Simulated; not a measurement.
**Two inputs for H₈PdN₂Cl₆**

Cell: a Materials Project structure (computed, not necessarily an observed phase), atoms as given.

Space group Fm-3m (No. 225); a = 9.7642 Å.

```csv
site,Wyckoff,site symmetry,x,y,z
H,32f,.3m,0.8106,0.8106,0.6894
Pd,4a,m-3m,0.0000,0.0000,0.0000
N,8c,-43m,0.7500,0.7500,0.7500
Cl,24e,4m.m,0.5000,0.5000,0.7617
```

One atom of each set is listed; the run and its k-mesh use a cell of 17 atoms with edges of 6.90, 6.90, 6.90 Å.

Reference run. Computed with an electronic-structure code: DFT, PBE, plane waves and PAW, scalar-relativistic, 420 eV cutoff, Γ-centred 5×5×5 k-points, Fermi–Dirac smearing 0.02 eV.

(1) The input is changed as follows: `scf.initial_density.chi_scale`: not typed → 0.0; `total_charge`: not typed → -1. What happens to V_zz (10²¹ V/m²) and η?

Answers

(1) 

| site | V_zz reference | η reference | V_zz changed | η changed |
| --- | --- | --- | --- | --- |
| H | 3.20 | 0.00 | 3.16 | 0.00 |
| Cl | 27.5 | 0.00 | 18.75 | 0.00 |

The largest change of V_zz is on Cl, from 27.5 to 18.75. In per cent, |V_zz| changes by -1 on H, -32 on Cl (all sites that start above 2). Sites without a gradient aren't listed. The changed cell holds a charge of -1 on a uniform background, so it isn't the neutral crystal. It has an odd number of electrons and no spin polarisation, so the extra carrier is shared by both spins and spread out, where a real one carries spin and can localise. At these positions the changed run has forces up to 1.1 eV/Å, so its atoms aren't at their own equilibrium. The gap no longer holds the Fermi energy in the changed run, so its gradients also hang on the k-mesh and the smearing. SCF iterations: 8 and 11.

On the reference run: The largest force is 0.3 eV/Å, so the atoms aren't at the calculated equilibrium and relaxing them would move these values. Without spin–orbit coupling (the program notes it for Pd) the gradients can shift by some per cent, and by up to a factor of two, as the program warns. The lattice is static: at room temperature ammonium may turn and average the couplings of its hydrogen.

Timing: of two timed runs behind this (inputs of 17 atoms), the shorter took 13 s of wall time and the longer 17 s, on one thread of Arm Neoverse V1. Launch command: `dft run input.yaml --threads 1 --pin off --max-ram 2560MiB --backend cpu --events-out ev --progress --plain --runs-dir out`. The hosts were shared, and the program was a development build.
